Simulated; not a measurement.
# SnO (P4/nmm): further runs, part 2 of 2

## Step 4: Relaxation of cell and atoms, BLYP+D3(BJ)

The input, input.yaml:

```yaml
crystal:
  lattice:
    - [3.81369522, 0.0, 0.0]
    - [0.0, 3.81369522, 0.0]
    - [0.0, 0.0, 4.8869133]
  atoms:
    - { symbol: Sn, position: [0.5, 0.0, 0.76462614] }
    - { symbol: Sn, position: [0.0, 0.5, 0.23537386] }
    - { symbol: O, position: [0.0, 0.0, 0.0] }
    - { symbol: O, position: [0.5, 0.5, 0.0] }
hamiltonian:
  xc: blyp
  pseudopotentials: { kind: paw }
  dispersion: d3bj
kpoints:
  mp_grid: { grid: [7, 7, 6] }
scf:
  occupations: { method: fermi_dirac, width: 0.05 }
output:
  forces: true
  stress: true
relax:
  f_tol: 0.01
  max_steps: 40
  cell: { stress_tol: 0.05 }
```

Run with:

```bash
$ dft run input.yaml --threads 2 --pin off --max-ram 5120MiB --backend cpu --events-out ev --progress --plain --runs-dir out
```

Wall time 33 s (2 threads of Intel Xeon at 2.50GHz (Skylake/Cascade Lake), shared host); peak memory 0.41 GiB.

Results (log left out):

* Free energy: -13222.1338 eV
* Relaxed volume: 18.04 Å³/atom
* Relaxed cell: a = 3.873 Å, b = 3.873 Å, c = 4.811 Å, α = 90.00°, β = 90.00°, γ = 90.00°
* Space group after relaxing (to 0.05 Å): P4/nmm (No. 129)
* Energy gained by relaxing: 8.8 meV/atom
* Ionic steps: 8
* Pressure after relaxing: 0.0 GPa
* Band gap on the k mesh: 0.61 eV

Step by step:
```
step  energy change (eV)  largest force (eV/Å)  volume (Å³)
   1              0.0000                0.5820        71.08
   2             -0.0254                0.3195        71.15
   3             -0.0284                0.0170        72.60
   4             -0.0301                0.0005        72.20
   5             -0.0348                0.0018        72.20
   6             -0.0350                0.0011        72.17
   7             -0.0350                0.0000        72.17
   8             -0.0352                0.0000        72.17
```

Final structure:
```yaml
crystal:
  lattice:
    - [3.87318, 0.00000, 0.00000]
    - [0.00000, 3.87318, 0.00000]
    - [0.00000, 0.00000, 4.81082]
  atoms:
    - { symbol: Sn, position: [0.50000, 0.00000, 0.75899] }
    - { symbol: Sn, position: [0.00000, 0.50000, 0.24101] }
    - { symbol: O, position: [0.00000, 0.00000, 0.00000] }
    - { symbol: O, position: [0.50000, 0.50000, 0.00000] }
```

Caveat: odd divisions of the mesh miss points on the zone boundary, where band edges often lie, so the gap on the mesh can be too wide; the plane-wave basis is chosen anew once the cell has moved, so the energies of steps on either side of that aren't comparable; the pressure holds a Pulay correction of +0.5 GPa for the finite cutoff; spin-orbit coupling is left out, which moves the levels of the heavy elements; the PAW data sets come from PBE, with cores solved anew for the run's functional, which leaves a small shift of forces and pressure. A k mesh can miss the band edges.

## Step 5: Single point, PBE

input.yaml: that of step 4 with these lines changed.

```diff
@@ -11,5 +11,4 @@
 hamiltonian:
-  xc: blyp
+  xc: pbe
   pseudopotentials: { kind: paw }
-  dispersion: d3bj
 kpoints:
@@ -18,2 +17,4 @@
   occupations: { method: fermi_dirac, width: 0.05 }
+basis:
+  ecutwfc: "500 eV"
 output:
@@ -21,5 +22,6 @@
   stress: true
-relax:
-  f_tol: 0.01
-  max_steps: 40
-  cell: { stress_tol: 0.05 }
+  eigenvalues: true
+  write_density: true
+  write_potential: true
+  elf: true
+  volumetric_format: npy
```

Potentials or basis: built-in PAW.

Run with:

```bash
$ dft run input.yaml --threads 2 --pin off --max-ram 5120MiB --backend cpu --events-out ev --progress --plain --runs-dir out
```

Log:

```text
Warning: RAYON_NUM_THREADS=2 ignored (pool sized by the plan → 2); use --threads N
Engine: dft, x86_64-unknown-linux-gnu
Pseudopotentials: kind: paw
Pseudopotential: Sn, paw, valence charge 14, recommended cutoff 420 eV (normal), Sn.paw
Pseudopotential: O, paw, valence charge 6, recommended cutoff 420 eV (normal), O.paw
Functional definition: PBE
  parameter kappa = 0.804
  parameter beta = 0.06672455060314922
  exchange = pbe_x(kappa = kappa, mu = beta*pi^2/3)
  correlation = pbe_c(beta = beta)
Crystal: 4 atoms, lattice volume = 71.077 Å³
Basis set: ecut = 500 eV, 1801 PW (Γ), exchange–correlation on 60×60×72 points (8 copies of the dense FFT grid, shifted against one another)
Bands: 24, of which v1, the nominal top of the filled ones, is band 20 counted from 1 (19 counted from 0)
Symmetry: 16 space group operations
Space group: P4/nmm (ITA 129), of the structure as read, at distance tolerance 4.1e-5 Å
k-points: 40 of 294
Non-local potential: Sn, projectors of the file, l = 0: 2, l = 1: 2, l = 2: 2, l = 3: 2
Non-local potential: O, projectors of the file, l = 0: 2, l = 1: 2, l = 2: 1
PAW form: soft (Blöchl's): semilocal exchange-correlation on the pseudo side does not see the compensation charge
PAW one-centre angular grid: Sn, 590 points (default); XC on 64 Gauss nodes
PAW one-centre angular grid: O, 110 points (default); XC on 64 Gauss nodes
Initial density: superposition of atomic densities (neutral atoms: chi_scale 0, normalization atom), corrected by the library's trained network
Initial wavefunctions: pseudopotential atomic-orbital guess
Functional: x = pbe(κ = 0.804, μ = 0.2195149727645171), c = pbe(β = 0.06672455060314922)
SCF iter   1: F=—  HF=-13183.386051 eV  |F-HF|=—  |Δ(HF+E_count)|=         —  Δρ=1.62e-3  dr2=1.19e-3  ethr=1.77e-3  ⟨swp⟩=6.0  Hψ=4469  notcnv=0
preconditioner: auto → Resta (q_TF=auto, 2.479 Å⁻¹)  ε∞=3.4  [insulator: Δε(μ)=0.381 eV  Ē_g=18.099 eV  σ=0.050 eV  W_gap=0.96  n_scr=18 (ndim 8)  ℏωp=27.9 eV  f_vac=0.023  D(μ)=0.02/eV (n_scr^D=0)  ε∞_Penn≈3.4]
SCF iter   2: F=—  HF=-13183.386071 eV  |F-HF|=—  |Δ(HF+E_count)|=   2.07e-5  Δρ=9.69e-4  dr2=3.25e-4  ethr=2.99e-6  ⟨swp⟩=2.3  Hψ=2132  notcnv=0
SCF iter   3: F=—  HF=-13183.386454 eV  |F-HF|=—  |Δ(HF+E_count)|=   3.83e-4  Δρ=3.50e-4  dr2=7.73e-5  ethr=8.12e-7  ⟨swp⟩=3.0  Hψ=1769  notcnv=0
SCF iter   4: F=—  HF=-13183.386451 eV  |F-HF|=—  |Δ(HF+E_count)|=   2.53e-6  Δρ=1.05e-4  dr2=8.22e-6  ethr=1.93e-7  ⟨swp⟩=2.0  Hψ=1301  notcnv=0
SCF iter   5: F=—  HF=-13183.386453 eV  |F-HF|=—  |Δ(HF+E_count)|=   1.64e-6  Δρ=4.59e-5  dr2=1.41e-6  ethr=2.05e-8  ⟨swp⟩=2.0  Hψ=1745  notcnv=0
SCF iter   6: F=—  HF=-13183.386453 eV  |F-HF|=—  |Δ(HF+E_count)|=   3.02e-7  Δρ=1.52e-5  dr2=1.73e-7  ethr=3.52e-9  ⟨swp⟩=3.0  Hψ=1767  notcnv=0
SCF iter   7: F=-13183.386453 eV  HF=-13183.386453 eV  |F-HF|=8.08e-9  |Δ(HF+E_count)|=   1.18e-7  Δρ=2.93e-6  dr2=6.61e-9  ethr=2.50e-10  ⟨swp⟩=9.8  Hψ=6393  notcnv=0
SCF 1 converged in 7 iterations: F = -13183.386453 eV  dr2 = 6.61e-9
SCF converged after 7 iterations
Free energy (F): -13183.386453 eV
Harris-Foulkes:  -13183.386453 eV  (|F-HF|=8.08e-9)
Internal energy: -13183.386158 eV  (E = F + TS)
E sigma→0 (E₀):  -13183.386306 eV
Entropy (-TS):   -0.000296 eV (-0.074 meV/atom)
Fermi energy:    9.968832 eV
--- Per-component energies (eV) ---
  E_band       = -191.742449
  E_kinetic    = 724.198192
  E_local      = -2719.425621  (includes V_loc(G=0)·N_el)
  E_nonlocal   = 32.407619
  E_hartree    = 1467.007514
  E_xc         = -913.020984
  E_vxc        = -380.702482  (∫ρ·V_xc dr)
  E_paw        = -8589.196398  (= ΣΔE_a)
  E_vpaw       = -782.238345  (= ΣTr[D̂ρ^β])
  E_aug_tail   = 0.002006  (compensation charges beyond the density's cutoff)
  E_ewald      = -3185.358485
  E_smearing   = -0.000296  (= −TS)
  E_closure    = -0.000000  (closes the sum)
  Σ components = -13183.386453   (vs F -13183.386453, Δ=0.00e0)
--- Forces (eV/Å), atoms counted from 1 ---
  atom   1  Sn     0.00000000     0.00000000    -0.36453134
  atom   2  Sn     0.00000000     0.00000000     0.36453134
  atom   3  O      0.00000000     0.00000000     0.00000000
  atom   4  O      0.00000000     0.00000000     0.00000000
  max |Σ_I F_I| component: 5.55e-17 eV/Å
--- Stress (GPa, compression-positive) ---
        3.856955       0.000000       0.000000
        0.000000       3.856955       0.000000
        0.000000       0.000000       2.934616
  P = ⅓ Tr σ = 3.5495 GPa (35.495 kbar)
--- Band table (eV; the first three rows and the last of 40) ---
  k-point 0: bands = ["-12.2260", "-11.7921", "-11.7863", "-11.7863", "-11.7497", "-11.7325", "-11.6963", "-11.6861", "-11.6637", "-11.6637", "-10.4085", "-7.7808", "2.1345", "3.1624", "3.5441", "3.5441", "6.3195", "6.6183", "6.6183", "9.7889", "11.8644", "14.0764", "14.5113", "14.5113"]
  k-point 1: bands = ["-12.2224", "-11.7958", "-11.7806", "-11.7806", "-11.7469", "-11.7294", "-11.6991", "-11.6891", "-11.6701", "-11.6701", "-10.4002", "-7.7810", "1.5129", "3.5696", "3.5696", "4.0592", "6.3035", "6.6148", "6.6148", "9.5158", "11.5994", "13.7853", "13.7853", "14.1551"]
  k-point 2: bands = ["-12.2150", "-11.8033", "-11.7664", "-11.7664", "-11.7400", "-11.7210", "-11.7061", "-11.6973", "-11.6857", "-11.6857", "-10.3834", "-7.7812", "0.9009", "3.6217", "3.6217", "5.4662", "6.2720", "6.6068", "6.6068", "8.5790", "11.4636", "13.0731", "13.0731", "13.7806"]
  k-point 39: bands = ["-12.1386", "-12.1234", "-11.7626", "-11.7579", "-11.7342", "-11.7325", "-11.6924", "-11.6915", "-11.6621", "-11.6614", "-8.7588", "-8.6253", "0.8854", "1.0323", "3.9989", "4.3161", "7.0330", "7.2197", "7.2508", "7.3107", "12.1888", "12.3621", "13.2232", "13.9716"]
```

rho_z.tsv:

```text
# z_ang	rho[e/angstrom^3]
# format = dft-planar-average/11
# lattice	3.813695220	0.000000000	0.000000000
# lattice	0.000000000	3.813695220	0.000000000
# lattice	0.000000000	0.000000000	4.886913300
# sites	4
# site	50	1.906847610	0.000000000	3.736661653
# site	50	0.000000000	1.906847610	1.150251647
# site	8	0.000000000	0.000000000	0.000000000
# site	8	1.906847610	1.906847610	0.000000000
0.000000	1.028541e0
0.135748	9.757468e-1
0.271495	8.384680e-1
0.407243	6.803799e-1
0.542990	5.828662e-1
0.678738	5.914863e-1
[... 28 lines left out ...]
4.615418	8.384680e-1
4.751166	9.757468e-1
```

v_z.tsv:

```text
# z_ang	v_es[eV]	v_tot[eV]
# format = dft-planar-average/11
# xc	pbe
# density_cutoff_ev	2000
# datasets	Sn=:simpson_from_first_knot:soft	O=:simpson_from_first_knot:soft
# lattice	3.813695220	0.000000000	0.000000000
# lattice	0.000000000	3.813695220	0.000000000
# lattice	0.000000000	0.000000000	4.886913300
# sites	4
# site	50	1.906847610	0.000000000	3.736661653
# site	50	0.000000000	1.906847610	1.150251647
# site	8	0.000000000	0.000000000	0.000000000
# site	8	1.906847610	1.906847610	0.000000000
0.000000	1.081106e0	-1.173978e1
0.135748	1.275718e0	-1.145178e1
0.271495	1.873447e0	-1.059380e1
0.407243	2.909527e0	-9.212705e0
0.542990	4.558705e0	-7.219075e0
0.678738	6.424864e0	-5.084137e0
[... 28 lines left out ...]
4.615418	1.873447e0	-1.059380e1
4.751166	1.275718e0	-1.145178e1
```

It took 7.2 s on 2 threads of Intel Xeon at 2.50GHz (Skylake/Cascade Lake), shared host; peak memory 0.41 GiB.

What came out:

```yaml
Free_energy: -13183.3865 eV
Pressure: 3.5 GPa
Largest_force: 0.365 eV/Å
Band_gap_on_the_k_mesh: 0.37 eV, indirect (least direct gap 2.08 eV)
```

Forces in eV/Å, atoms in the order of the input:
```
Sn   0.000  0.000 -0.365
Sn   0.000  0.000  0.365
O    0.000  0.000  0.000
O    0.000  0.000  0.000
```

Stress tensor (GPa, compression positive):
```
3.86 0.00 0.00
0.00 3.86 0.00
0.00 0.00 2.93
```

Levels at points of the mesh, in eV from the valence-band top:
| k point | band 18 | band 19 | band 20 | band 21 | band 22 | band 23 |
| --- | --- | --- | --- | --- | --- | --- |
| (0.00, 0.00, 0.00) | -3.17 | -3.17 | 0.00 | 2.08 | 4.29 | 4.72 |
| (0.00, 0.00, -0.50) | -3.19 | -3.19 | -2.22 | 1.73 | 3.03 | 3.03 |

Caveat: odd divisions of the mesh miss points on the zone boundary, where band edges often lie, so the gap on the mesh can be too wide; spin-orbit coupling is left out, which moves the levels of the heavy elements. A k mesh can miss the band edges.

## Step 6: Overview

```tsv
task	level	cell	cutoff (eV)	gap on the mesh (eV)	pressure (GPa)	relaxed volume (Å³/atom)
relaxation of cell and atoms	LDA	relaxed	420	0.07	0.0	16.53
relaxation of cell and atoms	RPBE	relaxed	420	1.58	0.0	21.66
relaxation of cell and atoms	BLYP+D3(BJ)	relaxed	420	0.61	0.0	18.04
single point	PBE	as given	500	0.37	3.5	-
```

Alike in all rows: potentials or basis built-in PAW; no spin polarisation; k mesh 7 × 7 × 6; smearing fermi-dirac 0.05 eV.

Caveats: odd divisions of the mesh miss points on the zone boundary, where band edges often lie, so the gap on the mesh can be too wide; spin-orbit coupling is left out, which moves the levels of the heavy elements; the plane-wave basis is chosen anew once the cell has moved, so the energies of steps on either side of that aren't comparable (some runs); the PAW data sets come from PBE, with cores solved anew for the run's functional, which leaves a small shift of forces and pressure (some runs); the volume moved by over 15 % (some runs).

Total energies depend on the potentials used, so only differences within one code and one set of settings carry meaning.
